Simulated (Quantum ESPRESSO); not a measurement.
HfPt under changes of volume

One of the cells (16.849 Å³/atom); the others are scaled copies at fixed shape and fractional positions:

```
Pt Hf
1.0
     3.23000    0.00000    0.00000
     0.00000    3.23000    0.00000
     0.00000    0.00000    3.23000
Pt Hf
1 1
Cartesian
  1.6150 1.6150 1.6150
  0.0000 0.0000 0.0000
```

```yaml
Program: Quantum ESPRESSO 7.5
Functional: PBE
Potentials_or_basis: SSSP 1.3 efficiency PBE
Cutoff: 816 eV
Density_cutoff: 5987 eV
k_mesh: 8 × 8 × 8
Occupations: fermi-dirac, width 0.05 eV
Spin: no spin polarisation
```

| volume (Å³/atom) | energy over the lowest point (meV/atom) | pressure (GPa) |
| --- | --- | --- |
| 15.838 | 276.39 | 39.3 |
| 16.175 | 200.62 | 32.6 |
| 16.512 | 138.20 | 26.4 |
| 16.849 | 87.92 | 20.9 |
| 17.186 | 48.70 | 15.8 |
| 17.523 | ? | ? |
| 17.860 | 0.00 | 7.0 |

What does the run at 17.523 Å³/atom give?

Energy over the lowest point 19.69 meV/atom; pressure 11.2 GPa.

Worked out: A Birch-Murnaghan fit of order 3 (a polynomial in V^(-2/3)) to the other rows has no minimum within the range. It gives 19.70 meV/atom at 17.523 Å³/atom, against the run's 19.69, and -dE/dV = 11.5 GPa, against 11.2.

Energies are extrapolated to zero smearing.

Cost: 7 timed runs behind this (PBE single point; inputs of 2 atoms) took 16 to 23 s of wall time each (median 19 s), on one thread of Intel Xeon Platinum 8488C (Sapphire Rapids). Launch command: `OMP_NUM_THREADS=1 pw.x -in pw.in > pw.out`. The hosts were shared with other jobs, which can slow a run.
